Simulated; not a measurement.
# Al2O3: the gap against volume

Al2O3, R3m, a = 3.003 Å, c = 17.340 Å. This isn't the usual stable structure of the compound. The program: r2SCAN, PAW, 500 eV, Γ-centred 12×12×12 mesh on 5 atoms, Gaussian smearing 0.02 eV; no spin polarisation. Shape and atoms are relaxed at each volume; x = ln(V/V0) with V0 = 9.027 Å³/atom. The gap is read at the mesh points alone.

| x | gap y (eV) |
| --- | --- |
| -0.0619 | ? |
| -0.0305 | 5.338 |
| 0.0000 | 5.065 |
| 0.0296 | 4.803 |
| 0.0583 | 4.553 |

Question: Fit a straight line to the other rows, give the volume deformation potential of the gap and its pressure coefficient, and predict the missing gap. B0 = 232.6 GPa.

Answer: Means x = 0.01435, y = 4.9398; Σ(Δx)² = 0.004382, ΣΔxΔy = -0.03874; the slope is their ratio. y = 5.0666 − 8.8419 x. The slope is the deformation potential a = dE_g/d ln V = -8.84 eV, and dE_g/dP = −a/B0 = 38.0 meV/GPa. At x = -0.0619 the fit asked for gives 5.614 eV. The run gave 5.622 eV, so the fit is 0.008 eV too low, 0.75 % of the span of the series, against an rms of 0.002 eV on the fitted rows. The row lies outside the fitted range. With a term in x² added, a fit to the same known rows predicts 5.623 eV, so most of the miss is curvature that the known rows already hold.

Semilocal functionals give gaps under the measured ones; changes of the gap mostly carry over better.

1 further run of this set didn't finish or converge.

Wall times with 5 atoms in the input, where recorded: r2SCAN fixed-volume relaxation (4 runs), 1.9 to 3.3 min each; r2SCAN cell relaxation, 4.1 min. They ran on one thread of Intel Xeon at 2.7 GHz. The times give a sense of scale, and aren't a controlled comparison. The hosts were shared, so the times are rough. The program was a development build.
